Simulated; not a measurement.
## Kick test of a cell of TaNi₃

It was relaxed at this level from a cell as deposited in COD.

Level of theory: DFT PBE, scalar-relativistic, plane waves, PAW. Plane waves to 420 eV, a k mesh through Γ of 18×18×18 on the computed 4-atom cell and Gaussian smearing (0.10 eV); no spin polarisation.

The cell below (4 atoms, space group I4/mmm (No. 139)) is relaxed within its symmetry.

```
CELL_PARAMETERS angstrom
-1.81862 1.81862 3.74624
1.81862 -1.81862 3.74624
1.81862 1.81862 -3.74624
ATOMIC_POSITIONS crystal
Ta 0.00000 0.00000 0.00000
Ni 0.75000 0.25000 0.50000
Ni 0.25000 0.75000 0.50000
Ni 0.50000 0.50000 0.00000
```

For the test a repeat of it with 8 atoms (edges 4.54, 4.54, 5.14 Å) was strained at random (σ = 1.5 % a component), the atoms were moved at random (σ = 0.15 Å), and all was relaxed again on a coarse 6×6×4 mesh (in the run’s order of axes) with 0.20 eV smearing, with no symmetry imposed.

These runs have no spin–orbit coupling, which can matter for Ta. Trial moments died out on the coarse mesh, so the last step has no spin; another magnetic start might hold.

**Question.** Is the structure stable against such a distortion?

**Answer.** It returns, within 1 meV/atom of the unmoved cell on that mesh and with the same symmetry when read at 0.1 Å (Fmmm at 0.01 Å, so small strains and shifts remain). No instability shows in this cell; modes of other wave vectors, which need another repeat, aren't tested.

Wall-clock times with 4 to 8 atoms in the input, where recorded: PBE single point (2 runs), 5.9 to 6.5 s each; PBE cell relaxation (2 runs), 60 s to 1.7 min each. They ran on 4 threads of Intel Xeon at 2.7 GHz. Launch command: `dft run input.yaml --threads 4 --pin off --max-ram 8192MiB --backend cpu --events-out ev --progress --plain --runs-dir out`. Each time covers all that its run computed. The hosts were shared, so the times are rough. The program was a development build.
